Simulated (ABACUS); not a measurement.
# Si (Fd-3m) in ABACUS: notebook

One crystal, Si, is run at these levels: PBE; tasks: single point.

Everything below comes from runs of ABACUS 3.10.1. Logs are shortened: lines on timing, memory, paths and dates and some standing lists are left out, and cuts for length are marked.

### 1 Starting point

The structure is cubic, space group Fd-3m (No. 227). Conventional cell: a = 5.444 Å, b = 5.444 Å, c = 5.444 Å, α = 90.00°, β = 90.00°, γ = 90.00°. Si (site symmetry -43m) has 4 Si at 2.36 Å as nearest neighbours.

### 2 Single point, PBE

Input file INPUT:

```
INPUT_PARAMETERS
suffix              Si
calculation         scf
basis_type          lcao
pseudo_dir          ./
orbital_dir         ./
symmetry            1
dft_functional      pbe
ecutwfc             100
pseudo_rcut         10
nspin               1
nbands              8
ks_solver           genelpa
smearing_method     fd
smearing_sigma      0.00367493
scf_thr             1e-07
scf_nmax            100
mixing_type         broyden
mixing_beta         0.7
cal_force           1
cal_stress          1
out_mul             1
```

Input file STRU:

```
ATOMIC_SPECIES
Si 28.0850 Si.upf

NUMERICAL_ORBITAL
Si_confined-atom_7au_2s2p1d.orb

LATTICE_CONSTANT
1.8897261246

LATTICE_VECTORS
0.0000000000 2.7218511865 2.7218511865
2.7218511865 0.0000000000 2.7218511865
2.7218511865 2.7218511865 0.0000000000

ATOMIC_POSITIONS
Direct

Si
0.0
2
0.5000000000 0.5000000000 0.5000000000 1 1 1
0.7500000000 0.7500000000 0.7500000000 1 1 1
```

Input file KPT:

```
K_POINTS
0
Gamma
8 8 8 0 0 0
```

Potentials or basis: PseudoDojo NC SR 0.4.1 PBE standard, DZP LCAO (the cutoffs set its grid).

Launch:

```console
OMP_NUM_THREADS=1 mpirun -np 4 abacus > log
```

running log:

```text
ABACUS v3.10.1

               Atomic-orbital Based Ab-initio Computation at UStc

 ------------------------------------------------------------------------------------

 READING GENERAL INFORMATION
                           global_out_dir = OUT.Si/
                           global_in_card = INPUT
                               pseudo_dir = ./
                              orbital_dir = ./
                                    DSIZE = 4
                                    GSIZE = 1

 READING UNITCELL INFORMATION
                                    ntype = 1
                  lattice constant (Bohr) = 1.88973
              lattice constant (Angstrom) = 1

 READING ATOM TYPE 1
                               atom label = Si
                      L=0, number of zeta = 2
                      L=1, number of zeta = 2
                      L=2, number of zeta = 1
             number of atom for this type = 2

                        TOTAL ATOM NUMBER = 2
DIRECT COORDINATES
    atom                   x                   y                   z     mag                  vx                  vy                  vz
taud_Si1            0.5000000000        0.5000000000        0.5000000000  0.0000        0.0000000000        0.0000000000        0.0000000000
taud_Si2            0.7500000000        0.7500000000        0.7500000000  0.0000        0.0000000000        0.0000000000        0.0000000000

                          Volume (Bohr^3) = 272.157
                             Volume (A^3) = 40.3295

 Lattice vectors: (Cartesian coordinate: in unit of a_0)
                   +0            +2.72185            +2.72185
             +2.72185                  +0            +2.72185
             +2.72185            +2.72185                  +0
 Reciprocal vectors: (Cartesian coordinate: in unit of 2 pi/a_0)
            -0.183699           +0.183699           +0.183699
            +0.183699           -0.183699           +0.183699
            +0.183699           +0.183699           -0.183699
 The esolver type has been set to : ksdft_lcao

                PAO radial cut off (Bohr) = 10

 Read in pseudopotential file is Si.upf
                     pseudopotential type = NC
          exchange-correlation functional = PBE
                 nonlocal core correction = 1
                        valence electrons = 4
                                     lmax = 2
                           number of zeta = 2
                     number of projectors = 6
                           L of projector = 0
                           L of projector = 0
                           L of projector = 1
                           L of projector = 1
                           L of projector = 2
                           L of projector = 2
     initial pseudo atomic orbital number = 8

 SETUP THE ELECTRONS NUMBER
            electron number of element Si = 4
      total electron number of element Si = 8
            AUTOSET number of electrons:  = 8
                           occupied bands = 4
                                   NLOCAL = 26
                                   NBANDS = 8
                                   NBANDS = 8
                                   NLOCAL = 26

 SETUP THE PLANE WAVE BASIS
 energy cutoff for charge/potential (unit:Ry) = 400
            fft grid for charge/potential = [ 48, 48, 48 ]
                        fft grid division = [ 4, 4, 4 ]
        big fft grid for charge/potential = [ 12, 12, 12 ]
                                     nbxx = 432
                                     nrxx = 27648

 SETUP PLANE WAVES FOR CHARGE/POTENTIAL
                    number of plane waves = 36685
                         number of sticks = 1459

 PARALLEL PW FOR CHARGE/POTENTIAL
     PROC   COLUMNS(POT)             PW
        1            365           9172
        2            365           9172
        3            364           9170
        4            365           9171
 --------------- sum -------------------
        4           1459          36685
                            number of |g| = 358
                                  max |g| = 36.1748
                                  min |g| = 0

----------- Double Check Mixing Parameters Begin ------------
mixing_type: broyden
mixing_beta: 0.7
mixing_gg0: 1
mixing_gg0_min: 0.1
mixing_ndim: 8
----------- Double Check Mixing Parameters End ------------

 LATTICE VECTORS: (CARTESIAN COORDINATE: IN UNIT OF A0)
                   +0            +2.72185            +2.72185
             +2.72185                  +0            +2.72185
             +2.72185            +2.72185                  +0
                       right hand lattice = 1
                                   NORM_A = 3.84928
                                   NORM_B = 3.84928
                                   NORM_C = 3.84928
                           ALPHA (DEGREE) = 60
                           BETA  (DEGREE) = 60
                           GAMMA (DEGREE) = 60

 The lattice vectors have been changed (STRU_SIMPLE.cif)

(for optimal symmetric configuration:)
                             BRAVAIS TYPE = 3
                     BRAVAIS LATTICE NAME = 03. Cubic F (face-centered)
                                    ibrav = 3
                                    IBRAV = 3
                                  BRAVAIS = FACE CENTERED CUBIC
                       LATTICE CONSTANT A = 5.4437
Original cell was already a primitive cell.
                        ROTATION MATRICES = 48
              PURE POINT GROUP OPERATIONS = 24
                   SPACE GROUP OPERATIONS = 48
                                       C2 = 3
                                       C3 = 8
                                       C4 = 0
                                       C6 = 0
                                       S1 = 6
                                       S3 = 0
                                       S4 = 6
                                       S6 = 0
                              POINT GROUP = T_d
               POINT GROUP IN SPACE GROUP = O_h

 SETUP K-POINTS
                                    nspin = 1
                   Input type of k points = Monkhorst-Pack(Gamma)
                                   nkstot = 512
                       right hand lattice = 1
(for reciprocal lattice: )
                             BRAVAIS TYPE = 2
                     BRAVAIS LATTICE NAME = 02. Cubic I (body-centered)
                                    ibrav = 2
                       right hand lattice = 1
(for k-lattice: )
                             BRAVAIS TYPE = 2
                     BRAVAIS LATTICE NAME = 02. Cubic I (body-centered)
                                    ibrav = 2
                       right hand lattice = 1
                        ROTATION MATRICES = 48
                               nkstot_ibz = 29
K-POINTS REDUCTION ACCORDING TO SYMMETRY
     IBZ    DIRECT_X    DIRECT_Y    DIRECT_Z  WEIGHT  ibz2bz
       1  0.00000000  0.00000000  0.00000000  0.0020       0
       2  0.12500000  0.12500000  0.12500000  0.0156       1
       3  0.25000000  0.25000000  0.25000000  0.0156       2
       4  0.37500000  0.37500000  0.37500000  0.0156       3
       5  0.50000000  0.50000000  0.50000000  0.0078       4
       6  0.12500000  0.12500000  0.00000000  0.0117       9
[... 21 lines left out ...]
      28 -0.12500000  0.50000000  0.37500000  0.0234     101
      29  0.50000000  0.25000000 -0.25000000  0.0117     166

                               nkstot now = 29
[... K-POINTS DIRECT COORDINATES: 29 rows ...]

           k-point number in this process = 29
       minimum distributed K point number = 29
[... stars of the k points ...]

[... K-POINTS CARTESIAN COORDINATES: 29 rows ...]

[... K-POINTS DIRECT COORDINATES: 29 rows ...]

 SETUP PLANE WAVES FOR WAVE FUNCTIONS
     energy cutoff for wavefunc (unit:Ry) = 100
              fft grid for wave functions = [ 48, 48, 48 ]
                    number of plane waves = 5817
                         number of sticks = 433

 PARALLEL PW FOR WAVE FUNCTIONS
     PROC   COLUMNS(POT)             PW
        1            107           1455
        2            109           1454
        3            108           1454
        4            109           1454
 --------------- sum -------------------
        4            433           5817

 SET NONLOCAL PSEUDOPOTENTIAL PROJECTORS
[... 5 lines left out ...]

 SETUP SEARCHING RADIUS FOR PROGRAM TO SEARCH ADJACENT ATOMS
                  longest orb rcut (Bohr) = 7
   longest nonlocal projector rcut (Bohr) = 1.94
                     search radius (Bohr) = 17.9
              searching radius is (Bohr)) = 17.9
         searching radius unit is (Bohr)) = 1.89
                         PeriodicBoundary = 1
                        Radius(unit:lat0) = 9.46
                                   glayer = [ 5, 5, 5 ]
                             glayer_minus = [ 4, 4, 4 ]

Find the coordinate range of the input atom(unit:lat0).
                                  min_tau = [ -19.1, -19.1, -19.1 ]
                                  max_tau = [ 25.9, 25.9, 25.9 ]
                                BoxNumber = [ 9, 9, 9 ]

 SETUP EXTENDED REAL SPACE GRID FOR GRID INTEGRATION
                          real space grid = [ 48, 48, 48 ]
                 big cell numbers in grid = [ 12, 12, 12 ]
             meshcell numbers in big cell = [ 4, 4, 4 ]
                        extended fft grid = [ 15, 15, 15 ]
                dimension of extened grid = [ 43, 43, 43 ]
                            UnitCellTotal = 125
              Atom number in sub-FFT-grid = 2
    Local orbitals number in sub-FFT-grid = 26
                                ParaV.nnr = 12427
                                 init_chg = atomic

 LCAO ALGORITHM --------------- ION=   1  ELEC=   1--------------------------------

 Density error is 0.147422454998
----------------------------------------------------------
     Energy           Rydberg                 eV
----------------------------------------------------------
 E_KohnSham     -16.9112590098       -230.0894828872
 E_Harris       -16.7165136076       -227.4398357573
 E_Fermi        0.4485262004         6.1025120283
----------------------------------------------------------
[... 56 lines left out ...]
 LCAO ALGORITHM --------------- ION=   1  ELEC=   7--------------------------------

 Density error is 6.96368033172e-08
----------------------------------------------------------
     Energy           Rydberg                 eV
----------------------------------------------------------
 E_KohnSham     -16.9118345635       -230.0973136968
 E_KS(sigma->0) -16.9118339532       -230.0973053934
 E_Harris       -16.9118346891       -230.0973154064
 E_band         0.6547097074         8.9077825566
 E_one_elec     4.9279911386         67.0487591783
 E_Hartree      1.0892678666         14.8202496335
 E_xc           -6.1724333279        -83.9802637847
 E_Ewald        -16.7566590201       -227.9860421171
 E_entropy(-TS) -0.0000012206        -0.0000166068
 E_descf        0.0000000000         0.0000000000
 E_exx          0.0000000000         0.0000000000
 E_Fermi        0.4760182284         6.4765602579
----------------------------------------------------------

 charge density convergence is achieved
 final etot is -230.0973137 eV
 EFERMI = 6.4765602579 eV

 STATE ENERGY(eV) AND OCCUPATIONS    NSPIN == 1
 1/29 kpoint (Cartesian) = 0.0000 0.0000 0.0000 (1165 pws)
       1       -5.69864     0.00390625
       2        6.15905     0.00389944
       3        6.15905     0.00389944
       4        6.15905     0.00389944
       5        8.73223    9.98199e-23
       6        8.73223    9.98199e-23
       7        8.73223    9.98199e-23
       8        9.62242    1.84987e-30

 2/29 kpoint (Cartesian) = 0.022962 0.022962 0.022962 (1154 pws)
       1       -5.50284      0.0312500
       2        4.56003      0.0312500
       3        5.87357      0.0312498
       4        5.87357      0.0312498
       5        8.69208    1.78274e-21
       6        9.15872    1.57740e-25
       7        9.15872    1.57740e-25
       8        10.9963    1.72450e-41
[... 31 lines left out ...]
 6/29 kpoint (Cartesian) = 0.0000 0.0000 0.045925 (1148 pws)
       1       -5.43156      0.0234375
       2        4.81332      0.0234375
       3        5.35947      0.0234375
       4        5.35947      0.0234375
       5        8.20628    2.21708e-17
       6        9.88168    6.21501e-32
       7        9.88168    6.21501e-32
       8        10.7143    3.64278e-39

[... levels at 23 further k points ...]

 correction force for each atom along direction 1 is 7.40727e-16
 correction force for each atom along direction 2 is 1.43982e-16
 correction force for each atom along direction 3 is 1.47105e-15
------------------------------------------------------------------------------------------
 TOTAL-FORCE (eV/Angstrom)
------------------------------------------------------------------------------------------
                       Si1         0.0000000000         0.0000000000         0.0000000000
                       Si2         0.0000000000         0.0000000000         0.0000000000
------------------------------------------------------------------------------------------

----------------------------------------------------------------
 TOTAL-STRESS (KBAR)
----------------------------------------------------------------
        21.9304563149         0.0000000000         0.0000000000
         0.0000000000        21.9304563149         0.0000000000
         0.0000000000         0.0000000000        21.9304563149
----------------------------------------------------------------
 TOTAL-PRESSURE: 21.930456 KBAR

 --------------------------------------------
 !FINAL_ETOT_IS -230.0973136967768085 eV
 --------------------------------------------
```

It took 2.2 s on 4 MPI ranks of AMD EPYC 7B13 (Zen 3), shared host; peak memory 0.36 GiB.

Results:

```yaml
Free_energy: -230.0973 eV
Pressure: 2.2 GPa
Band_gap_on_the_k_mesh: 0.67 eV, indirect (least direct gap 2.57 eV)
```

Caveat: the atomic orbitals were generated for these runs and aren't a published set; the basis of atomic orbitals isn't converged, which shifts pressures, moduli and gaps. A k mesh can miss the band edges.

(Continued in part 2 of 2.)
